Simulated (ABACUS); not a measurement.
Runs of ABACUS 3.10.1 on Si. The structure is cubic, space group Fd-3m (No. 227). Conventional cell: a = 5.444 Å, b = 5.444 Å, c = 5.444 Å, α = 90.00°, β = 90.00°, γ = 90.00°. Around Si (site symmetry -43m) lie 4 Si at 2.36 Å. 

```tsv
level	share of exact exchange	range of the exchange potential (exx_ccp_rmesh_times)	screening of the exchange	gap on the mesh (eV)
PBE0-type (share 0.4)	0.4	2.5	-	2.97
HSE-type (share 0.1, screening 0.11/bohr)	0.1	-	0.11 1/bohr	(b)
HSE-type (share 0.4, screening 0.11/bohr)	0.4	-	0.11 1/bohr	1.86
HSE-type (share 0.25, screening 0.11/bohr)	0.25	-	0.11 1/bohr	(a)
PBE0-type (share 0.1)	0.1	2.5	-	1.31
PBE0-type (share 0.25)	0.25	2.5	-	2.13
```

Alike in all rows: task single point; potentials or basis SG15 ONCV 1.2 PBE, DZP LCAO (the cutoffs set its grid); no spin polarisation; cell as given; k mesh 4 × 4 × 4; cutoff (eV) 1361; smearing fermi-dirac 0.05 eV; the mesh is coarse, so values aren't converged.

**Question.** Estimate the missing entries.

**Answer.** (a) 1.44; (b) 1.04.

Caveats: all runs use coarse meshes; the atomic orbitals were generated for these runs and aren't a published set; gaps of hybrids in this basis differ from plane-wave ones by up to 0.1 eV; the basis of atomic orbitals isn't converged, which shifts pressures, moduli and gaps.

A k mesh can miss the band edges.

Wall time of the runs with 2 atoms in the input: PBE0-type single point (3 runs), 22 to 28 s each on 8 threads of AMD EPYC 9R45 (Zen 5); HSE-type single point (3 runs), 59 to 84 s each on 8 threads of AMD EPYC 7571. Launch command: `OMP_NUM_THREADS=8 abacus > log`. Each time covers all that its run computed. The hosts were shared with other jobs.
